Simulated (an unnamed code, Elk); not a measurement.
## How settings move the results for YZn

```xyz
2
Lattice="0.0000 2.9630 2.9630 2.9630 0.0000 2.9630 2.9630 2.9630 0.0000" Properties=species:S:1:pos:R:3 pbc="T T T"
Y     0.0000    0.0000    0.0000
Zn    2.9630    2.9630    2.9630
```

Atoms are numbered in the order listed.

Structure from Materials Project entry mp-179 (possibly hypothetical), not relaxed further.

Spin polarisation is left out, and whether a magnetic state lies lower isn't shown here.

Sphere radii of the base run: Y 2.60, Zn 2.40 bohr.

The calculation used Elk 11.2.3 with local patches, DFT, PBE, all-electron APW+lo, Dirac cores, scalar-relativistic bands.

Numerical set-up: a Γ-centred 8×8×8 k mesh, Fermi–Dirac smearing of 0.0816 eV, R·Kmax = 8 on the mean sphere radius, lmax = 10, no spin polarisation; the unnamed code's LAPW agrees with Elk's plain run of this crystal in finding no gap (where the two part, Elk's levels and gaps are left out). One setting is then changed at a time.

```csv
relativity and nucleus,free energy less the base's (meV/atom),Y1 1s below the Fermi level (eV),charge in the sphere of Y1 (e),loops,basis size at Γ
as above (base),0.0,?,36.702,17,216
speed of light scaled by 2,?,16585.11,36.722,17,216
speed of light scaled by 1.5,532219,16653.57,36.717,17,216
```

**Question.** What belongs in the row "as above (base)", column "Y1 1s below the Fermi level (eV)"?

**Answer.** 16855.36.

**Question.** What belongs in the row "speed of light scaled by 2", column "free energy less the base's (meV/atom)"?

**Answer.** 713506.

Wall time with 2 atoms in the input: unnamed code, 17 s, on one thread (processor not recorded). Time covers all that its run computed. The unnamed code was a development build.
